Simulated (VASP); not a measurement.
## NbB2 under changes of volume

One of the cells (9.271 Å³/atom); the others are scaled copies at fixed shape and fractional positions:

```
Nb B
1.0
     3.10644    0.00000    0.00000
    -1.55322    2.69025    0.00000
     0.00000    0.00000    3.32789
Nb B
1 2
Direct
  0.00000 0.00000 0.00000
  0.66667 0.33333 0.50000
  0.33333 0.66667 0.50000
```

* Program: VASP 6.6.1
* Functional: PBEsol
* Potentials or basis: VASP PAW PBE potentials, release 64 (Nb_sv, B)
* Cutoff: 520 eV
* k mesh: 10 × 10 × 8
* Occupations: fermi-dirac, width 0.05 eV
* Spin: no spin polarisation

| volume (Å³/atom) | energy over the lowest point (meV/atom) | pressure (GPa) |
| --- | --- | --- |
| 8.543 | 32.84 | 21.6 |
| 8.725 | 12.76 | 13.7 |
| 8.907 | 1.13 | 6.7 |
| 9.271 | 0.00 | -5.5 |
| 9.452 | 9.14 | -10.7 |
| 9.634 | ? | ? |

Q: What does the run at 9.634 Å³/atom give?

A: Energy over the lowest point 23.94 meV/atom; pressure -15.5 GPa.

Worked out: A Birch-Murnaghan fit of order 3 (a polynomial in V^(-2/3)) to the other rows has its minimum at 9.10 Å³/atom with B0 = V·E''(V) = 303 GPa and B' = 3.8 at fixed shape and positions, which overstates the stiffness. It gives 24.02 meV/atom at 9.634 Å³/atom, against the run's 23.94, and -dE/dV = -15.5 GPa, against -15.5.

Energies are extrapolated to zero smearing.

Caveats: the PAW data sets were made with another functional, which shifts forces and pressure a little.

Cost: 6 timed runs behind this (PBEsol equation of state; inputs of 3 atoms) took 20 to 31 s of wall time each (median 22 s), on one MPI rank of Intel Xeon Platinum 8488C (Sapphire Rapids). Launch command: `mpirun -np 1 vasp_std > vasp.out`. The hosts were shared, so the times are rough.
